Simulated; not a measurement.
**PIr₂: levels along high-symmetry lines**

```
CELL_PARAMETERS angstrom
0.00000 2.76750 2.76750
2.76750 0.00000 2.76750
2.76750 2.76750 0.00000
ATOMIC_POSITIONS crystal
P 0.00000 0.00000 0.00000
Ir 0.25000 0.25000 0.25000
Ir 0.75000 0.75000 0.75000
```

Atom numbers follow the list: P1, Ir2, Ir3.

The geometry is COD entry 1011371, unchecked; take it as a test cell.

Spin polarisation is left out, and whether a magnetic state lies lower isn't shown here.

Spin–orbit coupling is left out, though it moves levels of the heavy atoms by tenths of an eV or more.

Method: DFT, PBE, all-electron LAPW, scalar-relativistic.

Sampling and basis: a Γ-centred 11×11×11 k mesh, Fermi–Dirac smearing of 0.05 eV, basis error target 1 meV/atom, no spin polarisation.

Points in fractions of the reciprocal vectors of this cell: Γ (0, 0, 0), X (0.5, 0, 0.5), U (0.625, 0.25, 0.625), K (0.375, 0.375, 0.75), L (0.5, 0.5, 0.5), W (0.5, 0.25, 0.75). The path joins them by straight lines in the order Γ–X–U–K–Γ–L–W–X; legs that retrace an earlier one aren't tabulated. Energies are in eV from the Fermi level.

(1) Is there a gap?

(2) List the levels between -20 and 10 eV at the symmetry points.

## Answers

(1) none: with an odd electron count and no spin polarisation the bands can't all be full, a metal in this set-up (spin order or a larger cell could open a gap).

(2) 
Γ: -14.57, -7.68 (×3), -6.01 (×2), -0.62 (×3), 0.36, 1.57 (×2), 4.35 (×3), 4.91 (×3)
X: -12.58, -9.07, -5.45, -5.16 (×2), -5.14, -4.80, -2.52 (×2), -0.94 (×2), -0.14, 1.42, 1.67, 5.39, 6.46, 8.19, 9.52
U: -12.59, -8.28, -6.73, -5.67, -5.00, -4.61, -3.87, -2.54, -2.25, -2.05, -1.34, -0.94, 1.82, 1.95, 5.31, 8.02, 8.77, 8.79
K: -12.59, -8.28, -6.73, -5.67, -5.00, -4.61, -3.87, -2.54, -2.25, -2.05, -1.34, -0.94, 1.82, 1.95, 5.31, 8.02, 8.77, 8.79
L: -12.98, -7.83, -6.49 (×2), -3.82 (×2), -2.99, -2.89 (×2), -2.68 (×2), -2.57, 3.71, 4.35 (×2), 8.04 (×2), 8.20
W: -12.54, -7.65 (×2), -5.69, -4.39 (×2), -4.13, -2.62 (×2), -1.86, -1.46, -1.08, 1.77 (×2), 7.30 (×2), 7.60, 8.57

Timing: the run behind this (3 atoms in its input) needed 2.1 min of wall time on one thread (processor not recorded). The command was `dft run input.yaml --threads 1 --pin off --max-ram 3072MiB --backend cpu --events-out ev --progress --plain --runs-dir out`. The program was a development build.
